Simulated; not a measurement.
The system is CdSe.

```
Cd Se
1.0
     0.00000    2.87396    2.87396
     2.87396    0.00000    2.87396
     2.87396    2.87396    0.00000
Cd Se
1 1
Direct
  0.00000 0.00000 0.00000
  0.50000 0.50000 0.50000
```

Measurements of this composition are mostly on another form, of space group No. 186.

* Program: an electronic-structure code
* Task: relaxation of cell and atoms
* Functional: RPBE
* Dispersion: D3(BJ)
* Potentials or basis: built-in PAW
* Cutoff: 420 eV (not typed: the program's choice for these potentials)
* k mesh: 8 × 8 × 8
* Occupations: fermi-dirac, width 0.05 eV
* Spin: no spin polarisation

At the start: volume 23.74 Å³/atom.

Q: Where does the relaxation end?

A: It ends after 6 steps and the volume is 19.40 Å³/atom (-18.3 %); space group Fm-3m (No. 225, to 0.05 Å).

The path:
| step | energy change (eV) | largest force (eV/Å) | volume (Å³) |
| --- | --- | --- | --- |
| 1 | 0.0000 | 0.0000 | 47.48 |
| 2 | -0.4032 | 0.0000 | 40.87 |
| 3 | -0.4287 | 0.0000 | 37.82 |
| 4 | -0.4367 | 0.0000 | 38.89 |
| 5 | -0.4368 | 0.0000 | 38.79 |
| 6 | -0.4344 | 0.0000 | 38.79 |

Final structure:
```yaml
crystal:
  lattice:
    - [0.00000, 2.68686, 2.68686]
    - [2.68686, 0.00000, 2.68686]
    - [2.68686, 2.68686, 0.00000]
  atoms:
    - { symbol: Cd, position: [0.00000, 0.00000, 0.00000] }
    - { symbol: Se, position: [0.50000, 0.50000, 0.50000] }
```

Caveat: the volume moved by over 15 %; the plane-wave basis is chosen anew once the cell has moved, so the energies of steps on either side of that aren't comparable; pairwise dispersion overbinds metals, which lowers pressure and volume; the PAW data sets come from PBE, with cores solved anew for the run's functional, which leaves a small shift of forces and pressure.

Timing: the RPBE+D3(BJ) cell relaxation behind this (2 atoms in its input) took 5 s of wall time on 2 threads of Arm Neoverse V2, with a peak memory of 0.34 GiB. Launch command: `dft run input.yaml --threads 2 --pin off --max-ram 5632MiB --backend cpu --events-out ev --progress --plain --runs-dir out`. The host was shared, so the time is rough. The program was a development build.
